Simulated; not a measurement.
The system is CaS (Oldhamite).

```
Ca S
1.0
     0.00000    2.84300    2.84300
     2.84300    0.00000    2.84300
     2.84300    2.84300    0.00000
Ca S
1 1
Cartesian
  0.0000 0.0000 0.0000
  2.8430 2.8430 2.8430
```

Base run:

* Program: an electronic-structure code
* Functional: PBE
* Potentials or basis: all-electron PAW datasets made for the crystal
* Cutoff: 240 eV (chosen from the basis error)
* k mesh: 6 × 6 × 6
* Occupations: fermi-dirac, width 0.05 eV
* Spin: no spin polarisation

Its results: band gap on the k mesh 2.35 eV, indirect (least direct gap 3.16 eV); pressure 0.8 GPa.

**Question.** The run is repeated on the same cell with these changes: functional from PBE to HSE06; cutoff from 240 eV (chosen from the basis error) to 270 eV (chosen from the basis error). What comes out?

**Answer.** Band gap on the k mesh 3.40 eV, indirect (least direct gap 4.31 eV); pressure 0.4 GPa.

HSE06 gives the wider gap, since exact exchange removes part of the self-interaction.

A k mesh can miss the band edges.

Wall time of the runs with 2 atoms in the input: PBE single point, 2.3 s; HSE06 single point, 69 s. They ran on one thread of Arm Neoverse V2. Each time covers all that its run computed. The hosts were shared, so the times are rough. The program was a development build.
